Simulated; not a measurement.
LaGe

Computed with an electronic-structure code (plane waves, PAW, 420 eV cutoff): PBE, scalar-relativistic, no spin polarisation, 8×8×4 k-mesh, Gaussian smearing of 0.05 eV; PAW files: the program's generated set soft_2.

```xyz
8
Lattice="2.2937 -6.9488 0.0000 2.2937 6.9488 0.0000 0.0000 0.0000 6.7806" Properties=species:S:1:pos:R:3 pbc="T T T"
La    2.2937   -6.2954    5.0854
La    2.2937    6.2954    1.6951
La    2.2937   -3.8117    1.6951
La    2.2937    3.8117    5.0854
Ge    2.2937   -1.3750    3.7602
Ge    2.2937    1.3750    0.3699
Ge    2.2937    1.3750    3.0203
Ge    2.2937   -1.3750    6.4106
```

The chain of runs began from a cell as deposited in COD, expanded in volume.

* Space group: Cmcm (No. 63)
* Volume: 27.02 Å³/atom
* Band gap: zero (metallic)
* Density of states at the Fermi level: about 0.7 states/(eV·atom)
* Bader charges: La 1.16, 1.13; Ge -1.15 e
* f electrons (orthogonalised atomic orbitals): La 0.18, 0.15
* Formation energy from the elements (0 K, uncorrected): -0.85 eV/atom
* Bulk modulus (Birch–Murnaghan): 61 GPa

**The experiment.** The Crystallography Open Database holds a cell as deposited of orthorhombic LaGe (space group Cmcm), temperature not stated (2004): axes, shortest first, 4.559, 6.745, 13.766 Å, 26.46 Å³/atom.

**Comparison.** The computed cell (4.587, 6.781, 13.898 Å, 27.02 Å³/atom) differs from the database's by +2.1 % in volume, about +0.7 % in length. PBE usually overestimates volumes by a few per cent.

For elements this heavy, spin–orbit coupling would shift levels and gaps; it isn't included here.

Wall-clock times with 8 atoms in the input, where recorded: PBE fixed-volume relaxation (7 runs), 42 to 86 s each; PBE single point, 62 s. They ran on 4 threads of Intel Xeon Platinum 8488C (Sapphire Rapids). Launch command: `dft run input.yaml --threads 4 --pin off --max-ram 8192MiB --backend cpu --events-out ev --progress --plain --runs-dir out`. This isn't a like-for-like benchmark. The hosts were shared, and the program was a development build.
